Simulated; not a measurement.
A relaxation computed with an electronic-structure code, from input to last step.

```yaml
crystal:
  lattice:
    - [4.0082979504, 0.0, 0.0]
    - [-2.0041489752, 3.471287851, 0.0]
    - [0.0, 0.0, 6.6055697902]
  atoms:
    - { symbol: Ga, position: [0.3333333333, 0.6666666667, 0.9999088536] }
    - { symbol: Ga, position: [0.6666666667, 0.3333333333, 0.4999088536] }
    - { symbol: As, position: [0.3333333333, 0.6666666667, 0.3740911464] }
    - { symbol: As, position: [0.6666666667, 0.3333333333, 0.8740911464] }
basis:
  ecutwfc: 420
kpoints:
  mp_grid: { grid: [12, 12, 6] }
hamiltonian:
  xc: pbe
scf:
  occupations: { method: gaussian, width: 0.02 }
output:
  forces: true
  stress: true
  eigenvalues: true
relax:
  adjacent_minimum: "off"
  f_tol: 0.01
  max_steps: 30
  cell: { stress_tol: 0.1, fix: [volume] }
```

```bash
dft run input.yaml --threads 1 --pin off --max-ram 2560MiB --backend cpu --events-out ev --progress --plain --runs-dir out
```

Level of theory: DFT PBE, scalar-relativistic, plane waves, PAW.

The volume is held at 0.97 times that of the relaxed cell.

Of 3 frames 3 are shown, positions in Å and forces in eV/Å; the SCF threshold varies from step to step. Steps run on the plane waves of an earlier cell, with a Pulay correction in the pressure. The basis is chosen afresh for the last frame, the zero of the energies, and at times for earlier ones too; energy and pressure step there, also at an unchanged geometry.

```xyz
4
Lattice="4.0083 0.0000 0.0000 -2.0041 3.4713 0.0000 0.0000 0.0000 6.6056" Properties=species:S:1:pos:R:3:forces:R:3 pbc="T T T" step=1 free_energy_over_end_meV_per_atom=0.00 pressure_GPa=2.02
Ga    0.0000    2.3142    6.6050    0.0000    0.0000    0.0116
Ga    2.0041    1.1571    3.3022    0.0000    0.0000    0.0116
As    0.0000    2.3142    2.4711    0.0000    0.0000   -0.0116
As    2.0041    1.1571    5.7739    0.0000    0.0000   -0.0116
4
Lattice="4.0068 0.0000 0.0000 -2.0034 3.4700 0.0000 0.0000 0.0000 6.6104" Properties=species:S:1:pos:R:3:forces:R:3 pbc="T T T" step=2 free_energy_over_end_meV_per_atom=0.00 pressure_GPa=2.02
Ga    0.0000    2.3133    6.6110    0.0000    0.0000   -0.0011
Ga    2.0034    1.1567    3.3058    0.0000    0.0000   -0.0011
As    0.0000    2.3133    2.4717    0.0000    0.0000    0.0011
As    2.0034    1.1567    5.7769    0.0000    0.0000    0.0011
4
Lattice="4.0068 0.0000 0.0000 -2.0034 3.4700 0.0000 0.0000 0.0000 6.6104" Properties=species:S:1:pos:R:3:forces:R:3 pbc="T T T" step=3 free_energy_over_end_meV_per_atom=0.00 pressure_GPa=2.02
Ga    0.0000    2.3133    6.6110    0.0000    0.0000   -0.0011
Ga    2.0034    1.1567    3.3058    0.0000    0.0000   -0.0011
As    0.0000    2.3133    2.4717    0.0000    0.0000    0.0011
As    2.0034    1.1567    5.7769    0.0000    0.0000    0.0011
```

The run took 66 s on 1 thread of Arm Neoverse V1 (shared host), peak memory 0.45 GiB.